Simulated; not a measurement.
**Li6Ti2O7: checking a database structure before trusting its electric field gradients**

The cell is a Materials Project structure (computed, not necessarily an observed phase), taken as it stands.

Space group P4_2nm (No. 102); a = 10.0888, c = 2.9632 Å.

| site | Wyckoff | site symmetry | x | y | z |
| --- | --- | --- | --- | --- | --- |
| Li1 | 8d | 1 | 0.3002 | 0.1079 | 0.0318 |
| Li2 | 4c | ..m | 0.0851 | 0.0851 | 0.5353 |
| Ti | 4c | ..m | 0.8471 | 0.1529 | 0.0481 |
| O17 | 2a | 2.mm | 0.0000 | 0.0000 | 0.0352 |
| O18 | 8d | 1 | 0.7555 | 0.0532 | 0.5301 |
| O20 | 4c | ..m | 0.2183 | 0.2183 | 0.5318 |

One atom of each set is listed.

Computed with an electronic-structure code: DFT, PBE, plane waves and PAW, scalar-relativistic, 420 eV cutoff, Γ-centred 3×3×8 k-points, Fermi–Dirac smearing 0.02 eV.

Q: Do the atoms and the cell lie near the calculated equilibrium?

A: Nearly. The largest force is 0.25 eV/Å, on atom 20 (O: 1 Ti at 1.84 Å, 5 Li at 1.90–2.03 Å), and the pressure is -1.9 GPa. Relaxing the atoms is still advisable, since electric field gradients respond to shifts of a few hundredths of an ångström.

Time and hardware: the run behind this (30 atoms in its input) took 69 s of wall time on one thread of AMD EPYC 7R13 (Zen 3). Command: `dft run input.yaml --threads 1 --pin off --max-ram 2560MiB --backend cpu --events-out ev --progress --plain --runs-dir out`. The host was shared, so the time is rough. The program was a development build.
